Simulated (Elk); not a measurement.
**Momentum density of As (R-3m)**

```xyz
2
Lattice="1.8808 1.0859 3.5141 -1.8808 1.0859 3.5141 0.0000 -2.1718 3.5141" Properties=species:S:1:pos:R:3 pbc="T T T"
As    0.0000    0.0000    8.1597
As    0.0000    0.0000    2.3825
```

Conventional cell: a = 3.762 Å, b = 3.762 Å, c = 10.542 Å, α = 90.00°, β = 90.00°, γ = 120.00°. As (atom 1) has 3 As at 2.51 Å as nearest neighbours.

Computed, not measured; unless marked otherwise by LDA, all-electron APW+lo in Elk 11.2.3 with local patches, scalar-relativistic. k mesh 10×10×10, Fermi-Dirac smearing of 0.027 eV, RKmax 7.5. Cell and positions are as listed in the database, not relaxed.

The momentum density of the 30 electrons in bands (cores left out) is summed up to 8 bohr⁻¹ and integrated over planes: J(p) = ∬ ρ(p) d²p⊥, in electrons a cell per bohr⁻¹, impulse approximation, no correlation correction.

Question: What are the directional profiles (Cartesian directions)?

Answer: 

```
p (bohr⁻¹)   J[x]   J[y]   J[z]
      0.00  8.943  8.832  8.722
      0.25  8.507  8.481  8.468
      0.50  7.167  7.387  7.392
      0.75  5.532  5.370  5.285
      1.00  3.347  3.406  3.437
      1.25  2.624  2.632  2.686
      1.50  2.455  2.452  2.472
      1.75  2.327  2.324  2.325
      2.00  2.178  2.181  2.184
      2.25  2.023  2.022  2.023
      2.50  1.858  1.851  1.851
      2.75  1.669  1.674  1.674
      3.00  1.492  1.498  1.498
      3.25  1.333  1.329  1.331
      3.50  1.178  1.173  1.174
      3.75  1.025  1.030  1.031
      4.00  0.897  0.898  0.899
```

Question: How many electrons have |p| along the first direction under 4 bohr⁻¹?

Answer: Twice the area under J[x] is 24.82 (the cutoff trims the planes, and the coarse grid in p adds an error of a per cent or so) of 30; the rest lies at higher momentum, in the tails that orthogonality to the cores and any tightly bound shells give, or beyond the cutoff.

Caveats: this read-out of Elk was held against a second program or published values on a few crystals only; momentum cutoff trims the tails of tight shells; anisotropy of a metal carries mesh noise.

Run time: the Elk run behind this (2 atoms in its input, one SCF iteration) took 4.7 min of wall time on one thread of Arm Neoverse N1. Command: `OMP_NUM_THREADS=1 elk`. The host was shared with other jobs, which can slow a run.
